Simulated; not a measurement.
**HoS (Fm-3m): spin–orbit coupling, moments along [001]**

These are results of an electronic-structure code, DFT, PBE, PAW with the program's default frozen-core files, fully relativistic files with spin-orbit coupling, not measurements.

Command: `dft run input.yaml --threads 2 --pin off --max-ram 4096MiB --backend cpu --events-out ev --progress --plain --runs-dir out`

```yaml
crystal:
  lattice:
    - [0.0, 2.7325, 2.7325]
    - [2.7325, 0.0, 2.7325]
    - [2.7325, 2.7325, 0.0]
  atoms:
    - { symbol: Ho, position: [0.0, 0.0, 0.0], spin: 3.4, spin_axis: [0.0, 0.0, 1.0] }
    - { symbol: S, position: [0.5, 0.5, 0.5] }
magnetization:
  noncollinear: true
  spin_orbit: true
kpoints:
  mp_grid: { grid: [8, 8, 8] }
scf:
  occupations: { method: fermi_dirac, width: 0.05 }
  convergence: { dr2_threshold: 1.0e-09 }
  max_iter: 120
hamiltonian:
  xc: pbe
  pseudopotentials: { kind: paw_fr }
output:
  eigenvalues: false
  hubbard: { sites: [{ species: Ho, l: f }] }
```

Output:

```
settings of this run that can trade accuracy for cost: output.eigenvalues: false. Do not mix this run's numbers with those of runs without the same settings; the input reference describes each key
Ho: projections on atomic orbitals take those of the free atom [Kr 4d10] 4f11 5s2 5p6 5d0 6s2, of charge +0.00 (hamiltonian.pseudopotentials.projection_atoms); the dataset's partial waves leave at most 4.4e-4 of an orbital's norm unspanned inside its sphere
band count auto-derived: 38 (N_el = 27.0; filled up to band 27; 36 by the electrons, moments and atoms)
Engine: dft
Pseudopotentials: kind: paw_fr
Pseudopotential: Ho, paw_fr, valence charge 21, recommended cutoff 420 eV (normal), Ho.paw#standard-fr
Pseudopotential: S, paw_fr, valence charge 6, recommended cutoff 420 eV (normal), S.paw#standard-fr
Functional definition: PBE
  parameter kappa = 0.804
  parameter beta = 0.06672455060314922
  exchange = pbe_x(kappa = kappa, mu = beta*pi^2/3)
  correlation = pbe_c(beta = beta)
Crystal: 2 atoms, lattice volume = 40.805 Å³
Basis set: ecut = 420 eV, 821 PW (Γ)
Bands: 38, of which v1, the nominal top of the filled ones, is band 27 counted from 1 (26 counted from 0)
Symmetry: 8 space group operations + 8 with time reversal
Magnetic group: BNS 139.537 (UNI 1197), of the structure as read, at distance tolerance 3.4e-5 Å
k-points: 59 of 512 (time reversal used)
Projection manifold: j_resolved (fully-relativistic pseudo-atomic orbitals)
Non-local potential: Ho, projectors of the file, l = 0: 3, l = 1: 4, l = 2: 4, l = 3: 6
Non-local potential: S, projectors of the file, l = 0: 2, l = 1: 4, l = 2: 4
PAW form: soft (Blöchl's): semilocal exchange-correlation on the pseudo side does not see the compensation charge
PAW one-centre angular grid: Ho, 590 points (default); XC on 64 Gauss nodes
PAW one-centre angular grid: S, 110 points (default); XC on 64 Gauss nodes
Initial density: superposition of atomic densities (chi_scale 0.1, normalization cell, long waves kept (reshape's long-wave potential 0.00 eV rms))
Starting moments: Σ|m| = 3.4 μB on 1 of 2 sites
Initial wavefunctions: pseudopotential atomic-orbital guess
Functional: x = pbe(κ = 0.804, μ = 0.2195149727645171), c = pbe(β = 0.06672455060314922)
SCF iter   1: F=—  HF=-12238.386453 eV  |F-HF|=—  |Δ(HF+E_count)|=         —  Δρ=1.82e-1  dr2=7.56e-1  dr2_m=3.14e0  ethr=3.10e-3  |M|=3.23e0 ∫|m|=3.32e0 μB  |m|>n=0.0e0 m-floor=0.0e0 τ_xc=0.0e0 mc-row=0.0e0  β_m=0.30  ⟨swp⟩=5.8  Hψ=10661  notcnv=0  defer=9
Mixer restart at iter 1: flushing history
preconditioner: auto → Kerker (q_TF=auto, 2.547 Å⁻¹)  [metal: Δε(μ)=0.009 eV  Ē_g=10.937 eV  σ=0.050 eV  W_gap=0.04  n_scr=14 (ndim 8)  ℏωp=29.1 eV  f_vac=0.000  D(μ)=8.29/eV (n_scr^D=168)]
spin=Noncollinear: Kerker preconditioning applied to the charge; magnetization (m_x, m_y, m_z) channels mix plain (no charge-response kernel on spin).
SCF iter   2: F=—  HF=-12238.243277 eV  |F-HF|=—  |Δ(HF+E_count)|=   1.43e-1  Δρ=1.35e-1  dr2=3.02e-1  dr2_m=1.72e0  ethr=2.80e-3  |M|=3.23e0 ∫|m|=3.31e0 μB  |m|>n=0.0e0 m-floor=0.0e0 τ_xc=1.3e-3 mc-row=0.0e0  β_m=0.65  ⟨swp⟩=3.0  Hψ=3605  notcnv=0  defer=154
SCF iter   3: F=—  HF=-12238.903456 eV  |F-HF|=—  |Δ(HF+E_count)|=   6.60e-1  Δρ=3.38e-2  dr2=3.86e-1  dr2_m=1.11e-3  ethr=1.12e-3  |M|=3.20e0 ∫|m|=3.29e0 μB  |m|>n=0.0e0 m-floor=0.0e0 τ_xc=7.4e-4 mc-row=0.0e0  β_m=0.49  ⟨swp⟩=3.3  Hψ=5373  notcnv=0  defer=161
SCF iter   4: F=—  HF=-12238.380979 eV  |F-HF|=—  |Δ(HF+E_count)|=   5.22e-1  Δρ=5.37e-3  dr2=1.06e-2  dr2_m=1.12e-3  ethr=1.12e-3  |M|=3.22e0 ∫|m|=3.34e0 μB  |m|>n=0.0e0 m-floor=0.0e0 τ_xc=6.1e-4 mc-row=0.0e0  β_m=0.74  ⟨swp⟩=4.7  Hψ=5457  notcnv=0  defer=167
SCF iter   5: F=—  HF=-12238.396009 eV  |F-HF|=—  |Δ(HF+E_count)|=   1.50e-2  Δρ=5.62e-3  dr2=8.53e-3  dr2_m=9.87e-4  ethr=3.91e-5  |M|=3.24e0 ∫|m|=3.36e0 μB  |m|>n=0.0e0 m-floor=0.0e0 τ_xc=8.3e-4 mc-row=0.0e0  β_m=0.87  ⟨swp⟩=2.6  Hψ=4794  notcnv=0  defer=116
SCF iter   6: F=—  HF=-12238.390292 eV  |F-HF|=—  |Δ(HF+E_count)|=         —  Δρ=1.80e-2  dr2=1.79e-2  dr2_m=3.98e-2  ethr=3.16e-5  |M|=3.28e0 ∫|m|=3.42e0 μB  |m|>n=0.0e0 m-floor=0.0e0 τ_xc=9.5e-4 mc-row=0.0e0  β_m=0.87  ⟨swp⟩=2.1  Hψ=4340  notcnv=0  defer=117
Mixer restart at iter 6: flushing history
SCF iter   7: F=—  HF=-12238.645085 eV  |F-HF|=—  |Δ(HF+E_count)|=   2.55e-1  Δρ=6.58e-3  dr2=7.77e-3  dr2_m=5.87e-3  ethr=3.16e-5  |M|=3.24e0 ∫|m|=3.38e0 μB  |m|>n=0.0e0 m-floor=0.0e0 τ_xc=2.4e-3 mc-row=0.0e0  β_m=0.94  ⟨swp⟩=3.0  Hψ=5268  notcnv=0  defer=117
SCF iter   8: F=—  HF=-12238.783321 eV  |F-HF|=—  |Δ(HF+E_count)|=   1.38e-1  Δρ=1.45e-2  dr2=6.23e-2  dr2_m=1.20e-3  ethr=2.88e-5  |M|=3.21e0 ∫|m|=3.38e0 μB  |m|>n=0.0e0 m-floor=0.0e0 τ_xc=3.3e-3 mc-row=0.0e0  β_m=0.69  ⟨swp⟩=6.2  Hψ=6764  notcnv=0  defer=172  recentre
[...]
SCF 1 converged in 18 iterations: F = -12238.670133 eV  dr2 = 4.09e-10
  greatest PAW one-centre occupation: 0.994 electrons in one spin orbital (limit 2), on the Ho atom at site 0 (counted from 0), in its partial waves of l = 0
Symmetry: 4 space group operations + 4 with time reversal
k-points: 95 of 512 (time reversal used)
Projection manifold: j_resolved (fully-relativistic pseudo-atomic orbitals)
[...]
iteration 6: the lowest order of the open f orbitals that was found in this iteration's bands is taken; the next order that was found lies 20 meV over it there
[...]
SCF iter  18: F=—  HF=-12238.699015 eV  |F-HF|=—  |Δ(HF+E_count)|=   5.38e-5  Δρ=1.27e-4  dr2=1.74e-6  dr2_m=1.45e-6  ethr=2.61e-9  |M|=3.16e0 ∫|m|=3.27e0 μB  |m|>n=0.0e0 m-floor=0.0e0 τ_xc=4.6e-3 mc-row=0.0e0  β_m=0.93  ⟨swp⟩=2.0  Hψ=6035  notcnv=0  defer=206
SCF iter  19: F=—  HF=-12238.699190 eV  |F-HF|=—  |Δ(HF+E_count)|=   1.75e-4  Δρ=3.11e-4  dr2=2.85e-5  dr2_m=4.76e-6  ethr=2.61e-9  |M|=3.16e0 ∫|m|=3.27e0 μB  |m|>n=0.0e0 m-floor=0.0e0 τ_xc=4.7e-3 mc-row=0.0e0  β_m=0.18  ⟨swp⟩=3.0  Hψ=8078  notcnv=0  defer=206  recentre
SCF iter  20: F=—  HF=-12238.699123 eV  |F-HF|=—  |Δ(HF+E_count)|=   6.73e-5  Δρ=2.48e-4  dr2=1.53e-5  dr2_m=5.93e-6  ethr=2.61e-9  |M|=3.16e0 ∫|m|=3.27e0 μB  |m|>n=0.0e0 m-floor=0.0e0 τ_xc=4.7e-3 mc-row=0.0e0  β_m=0.37  ⟨swp⟩=3.0  Hψ=6866  notcnv=0  defer=206
SCF iter  21: F=—  HF=-12238.699324 eV  |F-HF|=—  |Δ(HF+E_count)|=   2.02e-4  Δρ=7.84e-5  dr2=5.18e-7  dr2_m=4.26e-7  ethr=2.61e-9  |M|=3.16e0 ∫|m|=3.27e0 μB  |m|>n=0.0e0 m-floor=0.0e0 τ_xc=4.7e-3 mc-row=0.0e0  β_m=0.73  ⟨swp⟩=3.4  Hψ=8777  notcnv=0  defer=206
SCF iter  22: F=—  HF=-12238.699364 eV  |F-HF|=—  |Δ(HF+E_count)|=   3.93e-5  Δρ=1.08e-4  dr2=7.08e-7  dr2_m=1.92e-6  ethr=1.92e-9  |M|=3.16e0 ∫|m|=3.27e0 μB  |m|>n=0.0e0 m-floor=0.0e0 τ_xc=4.7e-3 mc-row=0.0e0  β_m=0.76  ⟨swp⟩=3.9  Hψ=9448  notcnv=0  defer=206  recentre
SCF iter  23: F=—  HF=-12238.699383 eV  |F-HF|=—  |Δ(HF+E_count)|=   1.90e-5  Δρ=5.25e-5  dr2=5.09e-7  dr2_m=2.18e-7  ethr=1.92e-9  |M|=3.16e0 ∫|m|=3.27e0 μB  |m|>n=0.0e0 m-floor=0.0e0 τ_xc=4.7e-3 mc-row=0.0e0  β_m=0.88  ⟨swp⟩=3.1  Hψ=8615  notcnv=0  defer=205
SCF iter  24: F=—  HF=-12238.699388 eV  |F-HF|=—  |Δ(HF+E_count)|=   5.33e-6  Δρ=3.75e-5  dr2=1.97e-7  dr2_m=2.02e-7  ethr=1.89e-9  |M|=3.16e0 ∫|m|=3.27e0 μB  |m|>n=0.0e0 m-floor=0.0e0 τ_xc=4.7e-3 mc-row=0.0e0  β_m=0.88  ⟨swp⟩=2.9  Hψ=6511  notcnv=0  defer=203
SCF iter  25: F=—  HF=-12238.699387 eV  |F-HF|=—  |Δ(HF+E_count)|=   1.29e-6  Δρ=3.46e-5  dr2=2.30e-7  dr2_m=1.32e-7  ethr=7.31e-10  |M|=3.16e0 ∫|m|=3.27e0 μB  |m|>n=0.0e0 m-floor=0.0e0 τ_xc=4.7e-3 mc-row=0.0e0  β_m=0.94  ⟨swp⟩=2.1  Hψ=6157  notcnv=0  defer=203
SCF iter  26: F=—  HF=-12238.699389 eV  |F-HF|=—  |Δ(HF+E_count)|=   1.80e-6  Δρ=9.77e-6  dr2=1.55e-8  dr2_m=1.12e-8  ethr=7.31e-10  |M|=3.16e0 ∫|m|=3.27e0 μB  |m|>n=0.0e0 m-floor=0.0e0 τ_xc=4.7e-3 mc-row=0.0e0  β_m=0.97  ⟨swp⟩=2.0  Hψ=5768  notcnv=0  defer=203
SCF iter  27: F=—  HF=-12238.699389 eV  |F-HF|=—  |Δ(HF+E_count)|=   1.82e-7  Δρ=2.18e-6  dr2=7.93e-10  dr2_m=3.80e-10  ethr=3.70e-12  |M|=3.16e0 ∫|m|=3.27e0 μB  |m|>n=0.0e0 m-floor=0.0e0 τ_xc=4.7e-3 mc-row=0.0e0  β_m=0.86  ⟨swp⟩=3.0  Hψ=14477  notcnv=0
SCF iter  28: F=—  HF=-12238.699389 eV  |F-HF|=—  |Δ(HF+E_count)|=   1.34e-9  Δρ=8.10e-7  dr2=3.69e-11  dr2_m=9.02e-11  ethr=2.94e-12  |M|=3.16e0 ∫|m|=3.27e0 μB  |m|>n=0.0e0 m-floor=0.0e0 τ_xc=4.7e-3 mc-row=0.0e0  β_m=0.93  ⟨swp⟩=4.0  Hψ=10841  notcnv=0
SCF iter  29: F=-12238.699389 eV  HF=-12238.699389 eV  |F-HF|=4.00e-11  |Δ(HF+E_count)|=   3.01e-9  Δρ=1.92e-7  dr2=2.67e-12  dr2_m=5.62e-12  ethr=1.00e-12  |M|=3.16e0 ∫|m|=3.27e0 μB  |m|>n=0.0e0 m-floor=0.0e0 τ_xc=4.7e-3 mc-row=0.0e0  ⟨swp⟩=3.9  Hψ=9448  notcnv=0
SCF 2 converged in 29 iterations: F = -12238.699389 eV  dr2 = 2.67e-12
SCF converged after 29 iterations
Magnetization: |M| = 3.1613 μB,  M = (-0.0000, -0.0000, +3.1613) μB
Absolute magnetization: 3.3057 μB (∫|m|, with the PAW one-centre terms)
  site 0: m = (-0.0000, -0.0000, +3.1924) μB, |m| = 3.1924 μB  (R = 1.13 Å)
  site 1: m = (+0.0000, +0.0000, -0.0136) μB, |m| = 0.0136 μB  (R = 1.13 Å)
Free energy (F): -12238.699389 eV
Harris-Foulkes:  -12238.699389 eV  (|F-HF|=4.00e-11)
Internal energy: -12238.670595 eV  (E = F + TS)
E sigma→0 (E₀):  -12238.684992 eV
Entropy (-TS):   -0.028794 eV (-14.397 meV/atom)
Fermi energy:    14.143566 eV
--- Per-component energies (eV) ---
  E_band       = 73.472867
  E_kinetic    = 482.038625
  E_local      = -3916.237085  (includes V_loc(G=0)·N_el)
  E_nonlocal   = 661.113683
  E_hartree    = 1691.461327
  E_xc         = -293.921675
  E_vxc        = -313.813629  (∫ρ·V_xc dr)
  E_paw        = -7620.119961  (= ΣΔE_a)
  E_vpaw       = -222.551391  (= ΣTr[D̂ρ^β])
  E_aug_tail   = 0.000036  (compensation charges beyond the density's cutoff)
  E_ewald      = -3243.005546
  E_smearing   = -0.028794  (= −TS)
  E_closure    = -0.000000  (closes the sum)
  Σ components = -12238.699389   (vs F -12238.699389, Δ=0.00e0)
--- Occupation matrices: 1 shell (Löwdin-built; ε = 2.00e-2, provisional) ---
  Ho0 f_4F: site group Oh (m-3m)
  Ho0 f_4F spinor Tr n = 10.5631  λ = 0.015 0.015 0.017 0.642 0.954 0.972 0.973 0.994 0.995 0.995 0.997 0.998 0.998 0.998  [3× xz2 0.31 (T2u 0.60) G3/2u(0.66) | xyz 0.73 (A2u 0.73) E5/2u(0.78) | 3× yz2 0.31 (T1u 0.56) G3/2u(0.59) | 7× xz2 0.15 (T2u 0.43) G3/2u(0.60)]
  Tr n, λ and their labels are of the run-group-symmetrised matrices; stabiliser: 8 of 96 elements of G0×{1,Θ} (closed), max defect 1.0e-15 at τ = 4.2e-3
settings of this run that can trade accuracy for cost: output.eigenvalues: false. Do not mix this run's numbers with those of runs without the same settings; the input reference describes each key
```

Site moments (μB): Ho1 (0.00, 0.00, 3.19); S2 (0.00, 0.00, -0.01). Cell moment 3.16 μB.

Without U a semilocal functional puts the f levels too near the Fermi level, which can change moments and the order of magnetic states; site and cell moments are spin moments. With open f shells a run can end in a state that isn't the lowest. The state reached may lie above the lowest one, so it isn't offered as the ground state. The magnetic state is the one that this cell and start allow. It needn't be the compound's measured order, which may need a larger cell or be absent.

It took 76 s on 2 threads of AMD EPYC 9R14 (Zen 4), with other jobs on the host, peak memory 0.67 GiB.
